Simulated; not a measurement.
# RbHS, space group Amm2: a band structure

With the program, Python API.

`rbhs.extxyz`
```text
3
Lattice="3.32166989 0.0 0.0 0.0 3.08796974 3.13445696 0.0 -3.08796974 3.13445696" Properties=species:S:1:pos:R:3 pbc="T T T"
Rb    0.00000000    0.00000000    3.94031255
H     0.00000000    0.00000000    0.61377237
S     1.66083495    0.00000000    0.88733236
```

Run as a notebook:

```python
from collections import Counter
import json

import dft
import numpy as np
from pymatgen.core import Structure
from scipy.ndimage import map_coordinates
```

```python
cell = dft.Crystal.from_extxyz("rbhs.extxyz")
```

```python
path = [
    ("G", (0.0, 0.0, 0.0)),
    ("S", (0.0, 0.5, 0.0)),
    ("R", (0.5, 0.5, 0.0)),
    ("Z", (0.5, 0.0, 0.0)),
    ("T", (0.5, 0.5, 0.5)),
]
base = (
    cell.calculation()
    .occupations("fermi_dirac", width=0.01)
    .kpoints(5, 4, 4, center="monkhorst-pack")
    .functional("LDA")
    .band_structure([point for _, point in path], intervals=8)
    .scf(extra_bands=10)
    .density()
)
outcome = base.run(events_out="events.ndjson")
r = outcome.report
```

    DeckWarning: basis.ecutwfc = 420 eV, auto-derived from the records' recommended cutoffs: set by Rb (normal level)

```python
outcome.lattice.cell_ang
```

    array([[ 3.32166989,  0.        ,  0.        ],
           [ 0.        ,  3.08796974,  3.13445696],
           [ 0.        , -3.08796974,  3.13445696]])

```python
type(outcome).__name__, type(r).__name__
```

    ('RunOutcome', 'dict')

```python
with open("events.ndjson") as stream:
    kinds = Counter(json.loads(line)["event"] for line in stream)
print("events:", {kind: kinds[kind] for kind in ("scf_iter", "scf_done", "notice", "finished")})
```

    events: {'scf_iter': 6, 'scf_done': 1, 'notice': 2, 'finished': 1}

```python
n_atoms = len(r["lattice"]["sites"])
print("F =", round(r["free_energy_ev"], 4), "eV for", n_atoms, "atoms")
print("E(sigma -> 0) =", round(r["energy_sigma0_ev"], 4), "eV, TS =", round(r["entropy_ts_ev"], 5), "eV")
print("closed by", r["closed_by"], "after", r["n_iterations"], "iterations")
```

    F = -4057.7366 eV for 3 atoms
    E(sigma -> 0) = -4057.7366 eV, TS = 0.0 eV
    closed by deck_thresholds after 6 iterations

```python
keep = ["free_energy_ev", "energy_sigma0_ev", "fermi_energy_ev", "n_iterations", "converged", "magnetization_mub", "n_kpoints"]
with open("rbhs.json", "w") as handle:
    json.dump({key: r[key] for key in keep}, handle, indent=1)
```

```python
final = Structure(outcome.lattice.cell_ang, [s.symbol for s in outcome.lattice.sites], [s.position_frac for s in outcome.lattice.sites])
rho = outcome.density()
total = sum(channel.density_e_per_ang3 for channel in rho.channels[:2])
grid_cell = np.asarray(rho.fft_grid_basis) @ outcome.lattice.cell_ang
partner = min(final.get_neighbors(final[0], 5.0), key=lambda n: n.nn_distance)
line = np.linspace(final[0].coords, partner.coords, 9)
points = (line @ np.linalg.inv(grid_cell)) * rho.dims
values = map_coordinates(total, points.T, order=3, mode="grid-wrap")
print(f"from {final[0].specie} to {partner.specie}, {partner.nn_distance:.3f} A")
for t, value in zip(np.linspace(0, partner.nn_distance, 9), values):
    print(f"{t:7.3f} A  {value:9.4f} e/A^3")
```

    from Rb to H, 2.942 A
      0.000 A     0.8697 e/A^3
      0.368 A     2.0130 e/A^3
      0.736 A     1.5080 e/A^3
      1.103 A     0.3830 e/A^3
      1.471 A     0.0836 e/A^3
      1.839 A     0.0596 e/A^3
      2.207 A     0.1461 e/A^3
      2.575 A     0.5149 e/A^3
      2.942 A     1.3809 e/A^3

```python
bands = outcome.band_structure()
fermi = bands.fermi_energy_ev
print(f"zero of the bands: {fermi:.3f} eV, the Fermi level found on the SCF mesh")
for spin, channel in enumerate(bands.channels):
    levels = channel.eigenvalues_ev - fermi
    crossing = [b for b in range(levels.shape[1]) if levels[:, b].min() < 0 < levels[:, b].max()]
    print(f"channel {spin}: bands that cross the Fermi level on this path:", [b + 1 for b in crossing] or "none")
    shown = crossing or sorted(np.argsort(np.abs(levels).min(axis=0))[:2])
    for k, row in zip(bands.kpoints_frac, levels[:, shown]):
        print(f"{k[0]:7.3f} {k[1]:7.3f} {k[2]:7.3f}  ", " ".join(f"{e:8.3f}" for e in row))
```

    zero of the bands: 4.733 eV, the Fermi level found on the SCF mesh
    channel 0: bands that cross the Fermi level on this path: none
      0.000   0.000   0.000     -0.781    0.720
      0.000   0.062   0.000     -0.782    0.723
      0.000   0.125   0.000     -0.785    0.737
      0.000   0.188   0.000     -0.789    0.765
      0.000   0.250   0.000     -0.793    0.803
      0.000   0.312   0.000     -0.798    0.844
      0.000   0.375   0.000     -0.802    0.882
      0.000   0.438   0.000     -0.805    0.908
      0.000   0.500   0.000     -0.806    0.918
      0.062   0.500   0.000     -1.447    1.725
      0.125   0.500   0.000     -1.798    3.086
      0.188   0.500   0.000     -1.695    4.325
      0.250   0.500   0.000     -1.516    4.355
      0.313   0.500   0.000     -1.309    3.888
      0.375   0.500   0.000     -1.110    3.356
      0.438   0.500   0.000     -0.962    2.970
      0.500   0.500   0.000     -0.907    2.827
      0.500   0.438   0.000     -0.918    2.880
      0.500   0.375   0.000     -0.948    3.038
      0.500   0.312   0.000     -0.991    3.296
      0.500   0.250   0.000     -1.041    3.645
      0.500   0.188   0.000     -1.089    4.077
      0.500   0.125   0.000     -1.128    4.570
      0.500   0.063   0.000     -1.154    5.061
      0.500   0.000   0.000     -1.161    5.236
      0.500   0.062   0.062     -1.149    4.966
      0.500   0.125   0.125     -1.125    4.286
      0.500   0.188   0.188     -1.161    3.816
      0.500   0.250   0.250     -1.310    3.627
      0.500   0.313   0.313     -1.557    3.725
      0.500   0.375   0.375     -1.821    4.057
      0.500   0.438   0.438     -2.018    4.476
      0.500   0.500   0.500     -2.050    4.689

It writes `rbhs.json`:
```json
{
 "free_energy_ev": -4057.7365604477077,
 "energy_sigma0_ev": -4057.7365604477077,
 "fermi_energy_ev": 4.73269678073649,
 "n_iterations": 6,
 "converged": true,
 "magnetization_mub": 0.0,
 "n_kpoints": 18
}
```

Notes:
- The settings weren't tested for convergence.
- In a crystal with a gap the Fermi level's place inside it depends on smearing and mesh.
- The fields are valence quantities on the plane-wave grid; their values near the nuclei depend on the potentials.
- The structure comes from a database of computed cells and needn't be a stable or known phase.
- Gaps and levels are Kohn-Sham values on a finite set of k-points, without spin-orbit coupling.
- Warnings are shown shortened and without file and line.
- The whole script took 2.9 s on 1 thread of Intel(R) Xeon(R) Platinum 8488C (Sapphire Rapids), on a shared host, peak memory 0.41 GiB.

(Lines on the test bed's own set-up are left out of the output.)
